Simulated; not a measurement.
Here is an unrelaxed guess for GePt2.

```cif
data_structure
_symmetry_space_group_name_H-M 'P 1'
_symmetry_Int_Tables_number 1
_cell_length_a 3.9837
_cell_length_b 3.9837
_cell_length_c 3.9837
_cell_angle_alpha 84.928
_cell_angle_beta 84.928
_cell_angle_gamma 84.928
_cell_volume 62.52
loop_
_atom_site_label
_atom_site_type_symbol
_atom_site_fract_x
_atom_site_fract_y
_atom_site_fract_z
_atom_site_occupancy
Ge1 Ge 0.64428 0.64428 0.64428 1
Pt1 Pt 0.88085 0.88085 0.88085 1
Pt2 Pt 0.33081 0.33081 0.33081 1
```

Method: DFT PBE, scalar-relativistic, plane waves, PAW. Cutoff 420 eV; k points 6×6×6 on the computed 3-atom cell (Γ-centred); Gaussian smearing, width 0.10 eV; no spin polarisation.

The zero of energy is the elements' standard structures at the same level; no fitted shifts are applied.

Problem. Estimate its pressure, forces and energy as it stands.

Solution. The pressure is 31.2 GPa (the mean over three directions, positive in compression), the largest force is 28.82 eV/Å, and the energy is +2.10 eV/atom against the elements. The shortest distance is 1.77 Å, so close that the PAW spheres overlap strongly and these values are rough.

Problem. Is it a good guess?

Solution. A poor one: relaxing gains about 2.2 eV/atom (the start's value is from the coarse mesh, so the gain is rough) in 14 ionic steps and ends at −0.13 eV/atom on the finer mesh. The symmetry goes from R3m (No. 160) to R-3m (No. 166). The volume per atom shrinks by 19.8 %, from 20.8 to 16.7 Å³. The shortest distance goes from 1.77 Å (Ge–Pt) to 2.48 Å (Ge–Pt). Conventional cell: a = 4.705 Å, c = 7.851 Å. Around Ge lie 2 Pt at 2.48 Å and 6 Pt at 2.72 Å; Pt is surrounded by 1 Ge at 2.48 Å, 3 Ge at 2.72 Å and 4 Pt at 2.73–2.88 Å.

The last run used a 12×12×12 mesh for its 3-atom cell and Gaussian smearing of 0.10 eV. Spin–orbit coupling, which can matter for Pt, is left out. The relaxation can't lower the symmetry of the start, and the grade says only how near the guess is to its own end. Symmetry constrained the relaxation, so the result can be a saddle point. Another cell of GePt2 relaxed alike, in P-62m (a Materials Project cell), lies 217 meV/atom lower, so this cell isn't the stable form at this level.

Wall times, where recorded: PBE single point (3 atoms), 5 s; PBE cell relaxation (3 runs, 3 to 9 atoms), 53 s to 6 min each. They ran on one thread of Intel Xeon at 2.7 GHz. Launch command: `dft run input.yaml --threads 1 --pin off --max-ram 2560MiB --backend cpu --events-out ev --progress --plain --runs-dir out`. Each time covers all that its run computed. The hosts were shared with other jobs. The program was a development build.
